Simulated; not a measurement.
## Ionic part of the dielectric constant of RbCl at 6 GPa, mode by mode

Method: DFT PBEsol, scalar-relativistic, plane waves, PAW. Cutoff 420 eV, 6×6×6 k-points (Γ-centred), fixed occupations. No spin polarisation. Phonons by linear response, acoustic sum rule imposed.

Symmetry: Pm-3m, No. 221, cubic system. Conventional cell: a = 3.654 Å, b = 3.654 Å, c = 3.654 Å, α = 90.00°, β = 90.00°, γ = 90.00°. Rb (site symmetry m-3m) is surrounded by 8 Cl at 3.16 Å. Cl (site symmetry m-3m) has 8 Rb at 3.16 Å as nearest neighbours.

Other phases may be more stable at this pressure.

The primitive cell has V = 48.78 Å³ and ε∞,xx = 3.056. Each polar mode adds Δε = (4.92064×10⁷/V)·S/ν² along x, with S its oscillator strength in e²/amu, ν in cm⁻¹ and V in Å³.

Problem. From these modes, find each Δε and ε0,xx.
```tsv
ν (cm⁻¹)	S_xx (e²/amu)
162.1	0.06127
```

Solution.
```
ν (cm⁻¹)    Δε
   162.1  2.35
```

The sum is 2.353, so ε0,xx = 5.41; the run's tensor has 5.41.

Problem. Where do the longitudinal modes lie for a wave vector along x?

Solution. At 216 cm⁻¹. The Lyddane–Sachs–Teller product Π(ν_LO/ν_TO)² = 1.77 matches ε0/ε∞ = 1.77.

This CsCl-type form isn't the usual stable structure of the compound at low pressure.

The PBEsol phonon run behind this took 7.6 s (wall time) on one thread (processor not recorded). The program was a development build.
